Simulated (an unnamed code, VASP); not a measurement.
# Two plane-wave programs on Al3Pt2

```
CELL_PARAMETERS angstrom
4.24538 0.00000 0.00000
-2.12269 3.67661 0.00000
0.00000 0.00000 5.22795
ATOMIC_POSITIONS crystal
Al 0.00000 0.00000 0.00000
Al 0.33333 0.66667 0.64703
Al 0.66667 0.33333 0.35297
Pt 0.33333 0.66667 0.16721
Pt 0.66667 0.33333 0.83279
```

The cell comes from a database or a generator and needn't be the stable form of this composition.

Alike in both runs: functional PBE; k mesh 6 × 6 × 4; occupations gaussian, width 0.1 eV; no spin polarisation.

The unnamed code relaxed the structure, and its values are those at the end. VASP's run is a single point on that final structure, the one shown.

|  | VASP | unnamed code |
| --- | --- | --- |
| version | VASP 6.6.1 | unnamed code |
| potentials or method | VASP PAW PBE potentials, release 64 (Al, Pt) | scalar-relativistic, plane waves, PAW |
| plane-wave cutoff (eV) | 520 | 420 |
| valence electrons in the cell | 29 | 45 |

|  | VASP | unnamed code | unnamed code less VASP |
| --- | --- | --- | --- |
| gap on the k mesh at the Fermi level (eV) | none | none | - |
| pressure (GPa) | -0.2 | -0.1 | +0.18 |
| rms of the force components (eV/Å) | 0.004 | 0.006 | +0.0023 |

A gap of «none» marks a metal or a gap that the smearing closes. The two sets of potentials don't hold the same shells in valence. The unnamed code warned: «structure_snapped_to_symmetry».

The runs have no spin-orbit coupling, so splittings on Pt are missing.
